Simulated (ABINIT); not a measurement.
# CdAu (Pm-3m) in ABINIT: equation of state

How stiff is CdAu in PBE, and what volume does it want? The cell is scaled to several volumes.

All numbers are computed with ABINIT 10.8.3 (patched build); they aren't measurements. Logs are shortened: lines on timing, memory, paths and dates and some standing lists are left out, and cuts for length are marked. The log counts tension as positive stress, the text compression.

### Step 1. The crystal as given

The structure is cubic, space group Pm-3m (No. 221). The conventional cell has a = 3.320 Å, b = 3.320 Å, c = 3.320 Å, α = 90.00°, β = 90.00°, γ = 90.00°. Au (site symmetry m-3m) is surrounded by 8 Cd at 2.88 Å. Cd (site symmetry m-3m) is surrounded by 8 Au at 2.88 Å.

### Step 2. Equation of state, PBE

run.abi reads:

```
# Datasets: one volume each
ndtset 7
getwfk -1
scalecart1 3*0.9795861087
scalecart2 3*0.9864848297
scalecart3 3*0.9932883884
scalecart4 3*1.0000000000
scalecart5 3*1.0066227096
scalecart6 3*1.0131594038
scalecart7 3*1.0196128224

# Pseudopotentials
pp_dirpath "./"
pseudos "Au.GGA_PBE-JTH.xml, Cd.GGA_PBE-JTH.xml"

# Structure
acell 6.2738907338 6.2738907338 6.2738907338
rprim
     1.0000000000     0.0000000000     0.0000000000
     0.0000000000     1.0000000000     0.0000000000
     0.0000000000     0.0000000000     1.0000000000
ntypat 2
znucl 79 48
natom 2
typat 1 2
xred
     0.0000000000     0.0000000000     0.0000000000
     0.5000000000     0.5000000000     0.5000000000

# Plane-wave basis
ecut 22.0
pawecutdg 44.0

# k points
kptopt 1
ngkpt 8 8 8
nshiftk 1
shiftk 0.0 0.0 0.0

# Exchange and correlation
ixc 11

# Bands and occupations
nband 16
occopt 3
tsmear 0.05 eV

# SCF cycle
nstep 100
tolvrs 1.0e-9

# Output
iomode 3
prtwf 1
prtden 0
prteig 0
prtebands 0
```

Potentials or basis: JTH PAW PBE v2.0.

The run is started by

```
$ abinit run.abi > log 2>&1
```

run.abo:

```text
.Version 10.8.3 of ABINIT
 DATASET    1 : space group Pm -3 m (#221); Bravais cP (primitive cubic)
================================================================================
 Values of the parameters that define the memory need for DATASET  1.
     intxc =       0    ionmov =       0      iscf =      17    lmnmax =      18
     lnmax =       6     mgfft =      27  mpssoang =       3    mqgrid =    3001
     natom =       2  nloc_mem =       2    nspden =       1   nspinor =       1
    nsppol =       1      nsym =      48    n1xccc =       1    ntypat =       2
    occopt =       3   xclevel =       2
       mpw =        1157          nfft =       19683          nkpt =          35
 PAW method is used; the additional fine FFT grid is defined by:
   mgfftf=        40    nfftf =     64000
================================================================================
================================================================================
[... 71 lines left out ...]
 DATASET    7 : space group Pm -3 m (#221); Bravais cP (primitive cubic)
================================================================================
 Values of the parameters that define the memory need for DATASET  7.
     intxc =       0    ionmov =       0      iscf =      17    lmnmax =      18
     lnmax =       6     mgfft =      30  mpssoang =       3    mqgrid =    3001
     natom =       2  nloc_mem =       2    nspden =       1   nspinor =       1
    nsppol =       1      nsym =      48    n1xccc =       1    ntypat =       2
    occopt =       3   xclevel =       2
       mpw =        1312          nfft =       27000          nkpt =          35
 PAW method is used; the additional fine FFT grid is defined by:
   mgfftf=        40    nfftf =     64000
================================================================================
================================================================================

--------------------------------------------------------------------------------
------------- Echo of variables that govern the present computation ------------
--------------------------------------------------------------------------------
 -outvars: echo values of preprocessed input variables --------
            acell      6.2738907338E+00  6.2738907338E+00  6.2738907338E+00 Bohr
              amu      1.96966540E+02  1.12411000E+02
             ecut      2.20000000E+01 Hartree
           getwfk          -1
              ixc          11
           jdtset        1    2    3    4    5    6    7
         kptrlatt        8    0    0      0    8    0      0    0    8
          kptrlen1     4.91665297E+01
          kptrlen2     4.95127843E+01
          kptrlen3     4.98542625E+01
          kptrlen4     5.01911259E+01
          kptrlen5     5.05235271E+01
          kptrlen6     5.08516112E+01
          kptrlen7     5.11755155E+01
            natom           2
            nband          16
[... 76 lines left out ...]

================================================================================

 chkinp: Checking input parameters for consistency, jdtset=   1.

 chkinp: Checking input parameters for consistency, jdtset=   2.
[... 40 lines left out ...]
 getcut: wavevector=  0.0000  0.0000  0.0000  ngfft=  40  40  40
         ecut(hartree)=     44.000   => boxcut(ratio)=   2.17966

--- Pseudopotential description ------------------------------------------------
- pspini: atom type   1  psp file is ./Au.GGA_PBE-JTH.xml
 Pseudopotential format is: paw10
 basis_size (lnmax)=  6 (lmn_size= 18), orbitals=   0   0   1   1   2   2
 Spheres core radius: rc_sph= 2.50869560
 Shapefunction is SIN type: shapef(r)=[sin(pi*r/rshp)/(pi*r/rshp)]**2
 Radius for shape functions =  2.26305713
 Compensation charge density is not taken into account in XC energy/potential

- pspini: atom type   2  psp file is ./Cd.GGA_PBE-JTH.xml
 Pseudopotential format is: paw10
 basis_size (lnmax)=  6 (lmn_size= 18), orbitals=   0   0   1   1   2   2
 Spheres core radius: rc_sph= 2.50233826
 Shapefunction is BESSEL type: shapef(r,l)=aa(1,l)*jl(q(1,l)*r)+aa(2,l)*jl(q(2,l)*r)
 Radius for shape functions =  2.31074885
 Compensation charge density is not taken into account in XC energy/potential

   1.40380682E+03                                ecore*ucvol(ha*bohr**3)
--------------------------------------------------------------------------------

[... 1315 lines left out ...]
-Cartesian components of stress tensor (GPa)         [Pressure=  1.1580E-01 GPa]
- sigma(1 1)= -1.15801059E-01  sigma(3 2)=  0.00000000E+00
- sigma(2 2)= -1.15801059E-01  sigma(3 1)=  0.00000000E+00
- sigma(3 3)= -1.15801059E-01  sigma(2 1)=  0.00000000E+00

== END DATASET(S) ==============================================================
================================================================================

 -outvars: echo values of variables after computation  --------
            acell      6.2738907338E+00  6.2738907338E+00  6.2738907338E+00 Bohr
           etotal1    -8.1714501325E+01
           etotal2    -8.1716898481E+01
           etotal3    -8.1718733978E+01
           etotal4    -8.1720072065E+01
           etotal5    -8.1720973541E+01
           etotal6    -8.1721490800E+01
           etotal7    -8.1721670008E+01
            fcart1    -0.0000000000E+00 -0.0000000000E+00 -0.0000000000E+00
                      -0.0000000000E+00 -0.0000000000E+00 -0.0000000000E+00
            fcart2    -0.0000000000E+00 -0.0000000000E+00 -0.0000000000E+00
                      -0.0000000000E+00 -0.0000000000E+00 -0.0000000000E+00
            fcart3    -0.0000000000E+00 -0.0000000000E+00 -0.0000000000E+00
                      -0.0000000000E+00 -0.0000000000E+00 -0.0000000000E+00
            fcart4    -0.0000000000E+00 -0.0000000000E+00 -0.0000000000E+00
                      -0.0000000000E+00 -0.0000000000E+00 -0.0000000000E+00
            fcart5    -0.0000000000E+00 -0.0000000000E+00 -0.0000000000E+00
                      -0.0000000000E+00 -0.0000000000E+00 -0.0000000000E+00
[... 38 lines left out ...]
                       0.0000000000E+00  0.0000000000E+00  0.0000000000E+00
           xangst1     0.0000000000E+00  0.0000000000E+00  0.0000000000E+00
                       1.6261129393E+00  1.6261129393E+00  1.6261129393E+00
           xangst2     0.0000000000E+00  0.0000000000E+00  0.0000000000E+00
                       1.6375648162E+00  1.6375648162E+00  1.6375648162E+00
           xangst3     0.0000000000E+00  0.0000000000E+00  0.0000000000E+00
                       1.6488587236E+00  1.6488587236E+00  1.6488587236E+00
           xangst4     0.0000000000E+00  0.0000000000E+00  0.0000000000E+00
                       1.6599999989E+00  1.6599999989E+00  1.6599999989E+00
           xangst5     0.0000000000E+00  0.0000000000E+00  0.0000000000E+00
                       1.6709936968E+00  1.6709936968E+00  1.6709936968E+00
           xangst6     0.0000000000E+00  0.0000000000E+00  0.0000000000E+00
                       1.6818446092E+00  1.6818446092E+00  1.6818446092E+00
           xangst7     0.0000000000E+00  0.0000000000E+00  0.0000000000E+00
                       1.6925572840E+00  1.6925572840E+00  1.6925572840E+00
             xred      0.0000000000E+00  0.0000000000E+00  0.0000000000E+00
                       5.0000000000E-01  5.0000000000E-01  5.0000000000E-01
 Calculation completed.
```

Wall time 2.6 min (1 thread of Arm Neoverse V2, shared host); peak memory 0.16 GiB.

Results:

| Item | Value |
| --- | --- |
| Equilibrium volume | 19.42 Å³/atom (rough: see the caveat) |
| Bulk modulus | 93 GPa (rough) |

Energy against volume, from the lowest point:
```
volume (Å³/atom)  energy (meV/atom)
          17.199              97.53
          17.565              64.92
          17.931              39.95
          18.297              21.74
          18.663               9.48
          19.029               2.44
          19.395               0.00
```

Caveat: pressures at fixed basis lie under the slope of the energies; the minimum lies near or beyond the end of the volumes run. Spin-orbit coupling is left out, which matters for the levels of Au.
